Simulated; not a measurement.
# InRh (Pm-3m): further runs

Aim: see how the results for InRh move with the level of theory and the settings. Levels: PBEsol, PBEsol+D3(BJ), PBEsol+D3(BJ)-ATM, PBEsol+D4. Tasks: relaxation of cell and atoms.

Program: an electronic-structure code. These are calculated values, not measurements. Logs are shortened: lines on timing, memory, paths and dates and some standing lists are left out, and cuts for length are marked.

**1. The crystal as given**

The structure is cubic, space group Pm-3m (No. 221). The conventional cell has a = 3.196 Å, b = 3.196 Å, c = 3.196 Å, α = 90.00°, β = 90.00°, γ = 90.00°. Around In (site symmetry m-3m) lie 8 Rh at 2.77 Å. Rh (site symmetry m-3m) has 8 In at 2.77 Å as nearest neighbours.

**2. Relaxation of cell and atoms, PBEsol**

Input file input.yaml:

```yaml
crystal:
  lattice:
    - [3.196, 0.0, 0.0]
    - [0.0, 3.196, 0.0]
    - [0.0, 0.0, 3.196]
  atoms:
    - { symbol: In, position: [0.5, 0.5, 0.5] }
    - { symbol: Rh, position: [0.0, 0.0, 0.0] }
hamiltonian:
  xc: pbesol
  pseudopotentials: { kind: paw }
kpoints:
  mp_grid: { grid: [8, 8, 8] }
scf:
  occupations: { method: fermi_dirac, width: 0.05 }
output:
  forces: true
  stress: true
  eigenvalues: true
  write_density: true
  write_potential: true
  elf: true
  volumetric_format: npy
relax:
  f_tol: 0.01
  max_steps: 40
  cell: { stress_tol: 0.05 }
```

Potentials or basis: built-in PAW.

Started as:

```sh
dft run input.yaml --threads 2 --pin off --max-ram 5632MiB --backend cpu --events-out ev --progress --plain --runs-dir out
```

Log:

```text
Warning: RAYON_NUM_THREADS=2 ignored (pool sized by the plan → 2); use --threads N
Engine: dft, x86_64-unknown-linux-gnu
Pseudopotentials: kind: paw
Pseudopotential: In, paw, valence charge 13, recommended cutoff 420 eV (normal), In.paw
Pseudopotential: Rh, paw, valence charge 17, recommended cutoff 420 eV (normal), Rh.paw
Functional definition: PBEsol
  exchange = pbesol_x
  correlation = pbesol_c
Crystal: 2 atoms, lattice volume = 32.645 Å³
Basis set: ecut = 420 eV, 619 PW (Γ), exchange–correlation on 48×48×48 points (8 copies of the dense FFT grid, shifted against one another)
Bands: 19, of which v1, the nominal top of the filled ones, is band 15 counted from 1 (14 counted from 0)
Symmetry: 48 space group operations
Space group: Pm-3m (ITA 221), of the structure as read, at distance tolerance 3.2e-5 Å
k-points: 35 of 512
Non-local potential: In, projectors of the file, l = 0: 2, l = 1: 2, l = 2: 2, l = 3: 2
Non-local potential: Rh, projectors of the file, l = 0: 3, l = 1: 2, l = 2: 2, l = 3: 1
PAW form: soft (Blöchl's): semilocal exchange-correlation on the pseudo side does not see the compensation charge
PAW frozen core: In, regenerated for the run's functional, and the local potential with it (the file was generated under x = pbe(κ = 0.804, μ = 0.2195149727645171), c = pbe(β = 0.06672455060314922))
PAW frozen core: Rh, regenerated for the run's functional, and the local potential with it (the file was generated under x = pbe(κ = 0.804, μ = 0.2195149727645171), c = pbe(β = 0.06672455060314922))
PAW one-centre angular grid: In, 590 points (default); XC on 64 Gauss nodes
PAW one-centre angular grid: Rh, 590 points (default); XC on 64 Gauss nodes
Initial density: superposition of atomic densities (neutral atoms: chi_scale 0, normalization atom), corrected by the library's trained network
Initial wavefunctions: pseudopotential atomic-orbital guess
Functional: x = pbesol(κ = 0.804, μ = 0.12345679012345678), c = pbesol(β = 0.046)
SCF iter   1: F=—  HF=-11865.037421 eV  |F-HF|=—  |Δ(HF+E_count)|=         —  Δρ=1.04e-2  dr2=4.23e-2  ethr=1.77e-3  ⟨swp⟩=5.8  Hψ=2916  notcnv=0
preconditioner: auto → none  [metal: Δε(μ)=0.054 eV  Ē_g=13.651 eV  σ=0.050 eV  W_gap=0.26  n_scr=6 (ndim 8)  ℏωp=30.5 eV  f_vac=0.000  D(μ)=1.42/eV (n_scr^D=18)  sad-step TF]
SCF iter   2: F=—  HF=-11865.031898 eV  |F-HF|=—  |Δ(HF+E_count)|=   5.52e-3  Δρ=5.90e-3  dr2=1.58e-2  ethr=1.41e-4  ⟨swp⟩=1.7  Hψ=985  notcnv=0
SCF iter   3: F=—  HF=-11865.028750 eV  |F-HF|=—  |Δ(HF+E_count)|=   3.15e-3  Δρ=1.09e-3  dr2=2.68e-4  ethr=5.26e-5  ⟨swp⟩=2.0  Hψ=925  notcnv=0
SCF iter   4: F=—  HF=-11865.028641 eV  |F-HF|=—  |Δ(HF+E_count)|=   1.09e-4  Δρ=2.03e-4  dr2=1.49e-5  ethr=8.92e-7  ⟨swp⟩=2.0  Hψ=899  notcnv=0
SCF iter   5: F=—  HF=-11865.028637 eV  |F-HF|=—  |Δ(HF+E_count)|=   3.61e-6  Δρ=4.52e-5  dr2=3.52e-7  ethr=4.97e-8  ⟨swp⟩=2.2  Hψ=1073  notcnv=0
SCF iter   6: F=-11865.028637 eV  HF=-11865.028637 eV  |F-HF|=1.23e-9  |Δ(HF+E_count)|=   1.28e-8  Δρ=5.93e-6  dr2=4.79e-9  ethr=3.33e-10  ⟨swp⟩=8.9  Hψ=4545  notcnv=0
SCF 1 converged in 6 iterations: F = -11865.028637 eV  dr2 = 4.79e-9
relax step   1: F+E_penalty+E_count = -11865.02863717 eV  Δ(F+E_penalty+E_count) = +0.000e0 eV  max|allowed force component| = 5.456e-30 eV/Å  Δτ_max = 0.0000 Å  P = -1.155 GPa  Ω = 32.645 Å³  (6 SCF iters, dr2 threshold 1.00e-7 eV, accepted)
Crystal: 2 atoms, lattice volume = 32.114 Å³
Initial density: handed on by an earlier stage of this run
Initial wavefunctions: those handed on with the density
iter 1 solved again at ethr=2.87e-6 eV; its pass at ethr=3.10e-3 eV (dr2=8.62e-4 eV) is discarded
SCF iter   1: F=—  HF=-11865.028205 eV  |F-HF|=—  |Δ(HF+E_count)|=         —  Δρ=1.38e-3  dr2=7.54e-4  ethr=2.87e-6  ⟨swp⟩=1.1  Hψ=3779  notcnv=0
preconditioner: auto → none  [metal: Δε(μ)=0.050 eV  Ē_g=13.804 eV  σ=0.050 eV  W_gap=0.24  n_scr=6 (ndim 8)  ℏωp=30.7 eV  f_vac=0.000  D(μ)=1.38/eV (n_scr^D=6)]
SCF iter   2: F=—  HF=-11865.028073 eV  |F-HF|=—  |Δ(HF+E_count)|=   1.32e-4  Δρ=3.92e-4  dr2=4.15e-5  ethr=2.51e-6  ⟨swp⟩=2.0  Hψ=769  notcnv=0
SCF iter   3: F=—  HF=-11865.028062 eV  |F-HF|=—  |Δ(HF+E_count)|=   1.12e-5  Δρ=1.02e-4  dr2=1.78e-6  ethr=1.38e-7  ⟨swp⟩=1.6  Hψ=700  notcnv=0
iter 4 did not close the SCF: its close was put off for the readings that it lacked (scf_convergence_deferred on its scf_iter line)
SCF iter   4: F=-11865.028062 eV  HF=-11865.028062 eV  |F-HF|=8.88e-9  |Δ(HF+E_count)|=   4.71e-8  Δρ=1.15e-5  dr2=1.64e-8  ethr=5.95e-9  ⟨swp⟩=2.6  Hψ=1210  notcnv=0
iter 5 did not close the SCF: its close was put off for the readings that it lacked (scf_convergence_deferred on its scf_iter line)
SCF iter   5: F=-11865.028062 eV  HF=-11865.028062 eV  |F-HF|=6.55e-11  |Δ(HF+E_count)|=   3.03e-9  Δρ=4.05e-6  dr2=1.32e-9  ethr=5.47e-11  ⟨swp⟩=2.0  Hψ=905  notcnv=0
SCF iter   6: F=-11865.028062 eV  HF=-11865.028062 eV  |F-HF|=1.27e-11  |Δ(HF+E_count)|=  3.84e-10  Δρ=5.24e-7  dr2=2.17e-11  ethr=4.39e-12  ⟨swp⟩=4.1  Hψ=3279  notcnv=0
SCF 2 converged in 6 iterations: F = -11865.028062 eV  dr2 = 2.17e-11
relax step   2: F+E_penalty+E_count = -11865.02806190 eV  Δ(F+E_penalty+E_count) = +5.753e-4 eV  max|allowed force component| = 4.569e-30 eV/Å  Δτ_max = 0.0000 Å  P = +1.727 GPa  Ω = 32.114 Å³  energy of the carried Pulay correction = +2.933e-4 eV  (6 SCF iters, dr2 threshold 2.00e-7 eV, rejected (line search))
Crystal: 2 atoms, lattice volume = 32.430 Å³
iter 1 solved again at ethr=8.90e-7 eV; its pass at ethr=3.10e-3 eV (dr2=2.67e-4 eV) is discarded
SCF iter   1: F=—  HF=-11865.029603 eV  |F-HF|=—  |Δ(HF+E_count)|=         —  Δρ=8.26e-4  dr2=2.73e-4  ethr=8.90e-7  ⟨swp⟩=2.0  Hψ=3659  notcnv=0
preconditioner: auto → none  [metal: Δε(μ)=0.046 eV  Ē_g=13.728 eV  σ=0.050 eV  W_gap=0.23  n_scr=6 (ndim 8)  ℏωp=30.6 eV  f_vac=0.000  D(μ)=1.39/eV (n_scr^D=6)]
SCF iter   2: F=—  HF=-11865.029557 eV  |F-HF|=—  |Δ(HF+E_count)|=   4.56e-5  Δρ=2.34e-4  dr2=1.51e-5  ethr=8.90e-7  ⟨swp⟩=2.0  Hψ=772  notcnv=0
SCF iter   3: F=—  HF=-11865.029549 eV  |F-HF|=—  |Δ(HF+E_count)|=   8.54e-6  Δρ=6.06e-5  dr2=6.79e-7  ethr=5.04e-8  ⟨swp⟩=1.5  Hψ=694  notcnv=0
SCF iter   4: F=—  HF=-11865.029551 eV  |F-HF|=—  |Δ(HF+E_count)|=   2.22e-6  Δρ=5.92e-6  dr2=3.50e-9  ethr=2.26e-9  ⟨swp⟩=2.5  Hψ=1067  notcnv=0
SCF iter   5: F=—  HF=-11865.029551 eV  |F-HF|=—  |Δ(HF+E_count)|=  7.53e-10  Δρ=2.01e-6  dr2=3.92e-10  ethr=1.17e-11  ⟨swp⟩=2.0  Hψ=1059  notcnv=0
SCF iter   6: F=-11865.029551 eV  HF=-11865.029551 eV  |F-HF|=0.00e0  |Δ(HF+E_count)|=  4.55e-11  Δρ=1.15e-7  dr2=4.03e-12  ethr=1.00e-12  ⟨swp⟩=4.5  Hψ=3403  notcnv=0
SCF 3 converged in 6 iterations: F = -11865.029551 eV  dr2 = 4.03e-12
relax step   3: F+E_penalty+E_count = -11865.02955110 eV  Δ(F+E_penalty+E_count) = -9.139e-4 eV  max|allowed force component| = 4.372e-30 eV/Å  Δτ_max = 0.0000 Å  P = -0.023 GPa  Ω = 32.430 Å³  energy of the carried Pulay correction = +1.181e-4 eV  (6 SCF iters, accepted)
Initial wavefunctions: pseudopotential atomic-orbital guess (no wavefunctions were taken with the density)
iter 1 solved again at ethr=7.26e-9 eV; its pass at ethr=3.10e-3 eV (dr2=2.18e-6 eV) is discarded
SCF iter   1: F=—  HF=-11865.029459 eV  |F-HF|=—  |Δ(HF+E_count)|=         —  Δρ=1.25e-5  dr2=9.16e-9  ethr=7.26e-9  ⟨swp⟩=3.9  Hψ=5082  notcnv=0
preconditioner: auto → none  [metal: Δε(μ)=0.047 eV  Ē_g=13.728 eV  σ=0.050 eV  W_gap=0.23  n_scr=6 (ndim 8)  ℏωp=30.6 eV  f_vac=0.000  D(μ)=1.39/eV (n_scr^D=6)]
SCF iter   2: F=—  HF=-11865.029453 eV  |F-HF|=—  |Δ(HF+E_count)|=   5.59e-6  Δρ=5.46e-6  dr2=1.52e-9  ethr=3.05e-11  ⟨swp⟩=2.0  Hψ=1075  notcnv=0
SCF iter   3: F=—  HF=-11865.029453 eV  |F-HF|=—  |Δ(HF+E_count)|=  9.60e-10  Δρ=1.27e-6  dr2=7.28e-11  ethr=5.06e-12  ⟨swp⟩=2.7  Hψ=1130  notcnv=0
iter 4 did not close the SCF: its close was put off for the readings that it lacked (scf_convergence_deferred on its scf_iter line)
SCF iter   4: F=-11865.029453 eV  HF=-11865.029453 eV  |F-HF|=3.64e-12  |Δ(HF+E_count)|=  7.64e-11  Δρ=1.65e-7  dr2=3.73e-12  ethr=1.00e-12  ⟨swp⟩=2.0  Hψ=782  notcnv=0
iter 5 did not close the SCF: its close was put off for the readings that it lacked (scf_convergence_deferred on its scf_iter line)
SCF iter   5: F=-11865.029453 eV  HF=-11865.029453 eV  |F-HF|=0.00e0  |Δ(HF+E_count)|=  3.64e-12  Δρ=4.39e-8  dr2=1.97e-13  ethr=1.00e-12  ⟨swp⟩=1.0  Hψ=665  notcnv=0
iter 6 did not close the SCF: its close was put off for the readings that it lacked (scf_convergence_deferred on its scf_iter line)
SCF iter   6: F=-11865.029453 eV  HF=-11865.029453 eV  |F-HF|=1.82e-12  |Δ(HF+E_count)|=    0.00e0  Δρ=1.63e-9  dr2=5.98e-16  ethr=1.00e-12  ⟨swp⟩=1.0  Hψ=665  notcnv=0
iter 7 did not close the SCF: its close was put off for the readings that it lacked (scf_convergence_deferred on its scf_iter line)
SCF iter   7: F=-11865.029453 eV  HF=-11865.029453 eV  |F-HF|=0.00e0  |Δ(HF+E_count)|=    0.00e0  Δρ=3.22e-10  dr2=1.31e-17  ethr=1.00e-12  ⟨swp⟩=1.0  Hψ=665  notcnv=0
SCF iter   8: F=-11865.029453 eV  HF=-11865.029453 eV  |F-HF|=1.82e-12  |Δ(HF+E_count)|=    0.00e0  Δρ=4.42e-11  dr2=1.24e-19  ethr=1.00e-12  ⟨swp⟩=2.0  Hψ=1634  notcnv=0
SCF 4 converged in 8 iterations: F = -11865.029453 eV  dr2 = 1.24e-19
relax step   4: F+E_penalty+E_count = -11865.02945342 eV  Δ(F+E_penalty+E_count) = +9.768e-5 eV  max|allowed force component| = 2.235e-30 eV/Å  Δτ_max = 0.0000 Å  P = -0.022 GPa  Ω = 32.430 Å³  stress off target by 2.16e-2 GPa  SCF on the basis re-selected at this cell (its energy is not comparable with the rows above)  (8 SCF iters)
basis re-selected at this cell: Δ(F+E_penalty+E_count) = +9.768e-5 eV, ΔP = +0.001 GPa vs the last step (what re-selecting the basis moved, of the pressure what is left beyond the Pulay correction that the steps carried, after the strain that the cell walked since its last selection, with what the two solves' SCF thresholds leave and, on support functions, any second-order correction that the steps lacked; it is no measure of the basis error at this ecutwfc). This SCF's stress stands 2.16e-2 GPa from its target on what of the cell is left free (relax.cell.stress_tol is 5.00e-2 GPa) and its largest allowed force component is 2.24e-30 eV/Å (relax.f_tol is 1.00e-2 eV/Å): within both
SCF converged after 8 iterations
Free energy (F): -11865.029453 eV
Harris-Foulkes:  -11865.029453 eV  (|F-HF|=1.82e-12)
Internal energy: -11865.018896 eV  (E = F + TS)
E sigma→0 (E₀):  -11865.024174 eV
Entropy (-TS):   -0.010558 eV (-5.279 meV/atom)
Fermi energy:    18.214182 eV
--- Per-component energies (eV) ---
  E_band       = -73.142345
  E_kinetic    = 823.372715
  E_local      = -2607.589300  (includes V_loc(G=0)·N_el)
  E_nonlocal   = 728.447751
  E_hartree    = 971.208746
  E_xc         = -435.406046
  E_vxc        = -379.748709  (∫ρ·V_xc dr)
  E_paw        = -7611.423421  (= ΣΔE_a)
  E_vpaw       = -580.043158  (= ΣTr[D̂ρ^β])
  E_aug_tail   = 0.000864  (compensation charges beyond the density's cutoff)
  E_ewald      = -3734.142307
  E_core_change = 0.512102  (= ΣΔE_core)
  E_smearing   = -0.010558  (= −TS)
  E_closure    = 0.000000  (closes the sum)
  Σ components = -11865.029453   (vs F -11865.029453, Δ=0.00e0)
--- Forces (eV/Å), atoms counted from 1 ---
  atom   1  In     0.00000000     0.00000000    -0.00000000
  atom   2  Rh    -0.00000000     0.00000000     0.00000000
  max |Σ_I F_I| component: 3.94e-30 eV/Å
--- Stress (GPa, compression-positive) ---
       -0.021587       0.000000       0.000000
        0.000000      -0.021587      -0.000000
        0.000000      -0.000000      -0.021587
  P = ⅓ Tr σ = -0.0216 GPa (-0.216 kbar)
--- Band table (eV; the first three rows and the last of 35) ---
  k-point 0: bands = ["-59.9207", "-27.8626", "-27.8626", "-27.8626", "3.2425", "3.2425", "3.7608", "3.7608", "3.7608", "7.6435", "14.7716", "14.7716", "16.9681", "16.9681", "16.9681", "22.7626", "22.7626", "22.7626", "29.2375"]
  k-point 1: bands = ["-59.9201", "-27.8729", "-27.8619", "-27.8619", "3.2548", "3.3077", "3.7424", "3.7424", "3.7674", "7.9129", "14.7691", "14.7981", "16.6911", "16.6911", "16.9505", "21.3930", "23.3694", "23.3694", "29.5120"]
  k-point 2: bands = ["-59.9187", "-27.8978", "-27.8602", "-27.8602", "3.2847", "3.4645", "3.6985", "3.6985", "3.7833", "8.7132", "14.6030", "14.7627", "16.1451", "16.1451", "16.9078", "19.3527", "24.9040", "24.9040", "29.1058"]
  k-point 34: bands = ["-59.9092", "-27.9189", "-27.9189", "-27.9189", "3.4325", "3.4325", "3.4325", "4.0376", "4.0376", "13.3532", "13.3532", "13.3532", "17.7380", "17.7380", "18.4776", "22.4831", "22.4831", "22.4831", "23.9130"]
--- Relaxed structure (3 steps of the walk, 2 accepted, 1 SCFs on fresh bases) ---
  F+E_penalty+E_count = -11865.02945342 eV   max|allowed force component| = 2.235e-30 eV/Å   (the final SCF, on the basis selected at the relaxed cell)
  cell:  # Å, volume = 32.4303 Å³
    - [3.188967918777268, 0.0, 3.209883240645393e-35]
    - [-1.2839532962581572e-34, 3.188967918777268, 0.0]
    - [-3.209883240645393e-35, 0.0, 3.188967918777268]
  atoms:
    - { symbol: In, position: [0.5, 0.5, 0.5] }
    - { symbol: Rh, position: [5.709034341123087e-49, -5.709034341123087e-49, 0.0] }
```

Wall time 3 s (2 threads of Intel Xeon Platinum 8375C at 2.90GHz (Ice Lake), shared host); peak memory 0.4 GiB.

Results:

* Free energy: -11865.0295 eV
* Relaxed volume: 16.22 Å³/atom
* Relaxed cell: a = 3.189 Å, b = 3.189 Å, c = 3.189 Å, α = 90.00°, β = 90.00°, γ = 90.00°
* Space group after relaxing (to 0.05 Å): Pm-3m (No. 221)
* Energy gained by relaxing: 0.4 meV/atom
* Ionic steps: 3
* Pressure after relaxing: 0.0 GPa
* Band gap on the k mesh: none (metal or under the smearing width)

The path:
| step | energy change (eV) | largest force (eV/Å) | volume (Å³) |
| --- | --- | --- | --- |
| 1 | 0.0000 | 0.0000 | 32.65 |
| 2 | -0.0009 | 0.0000 | 32.43 |
| 3 | -0.0008 | 0.0000 | 32.43 |

Final structure:
```xyz
2
Lattice="3.1890 0.0000 0.0000 0.0000 3.1890 0.0000 0.0000 0.0000 3.1890" Properties=species:S:1:pos:R:3 pbc="T T T"
In    1.5945    1.5945    1.5945
Rh    0.0000    0.0000    0.0000
```

Caveat: the plane-wave basis is chosen anew once the cell has moved, so the energies of steps on either side of that aren't comparable; the PAW data sets come from PBE, with cores solved anew for the run's functional, which leaves a small shift of forces and pressure.

(Part 1 of 3 ends here.)
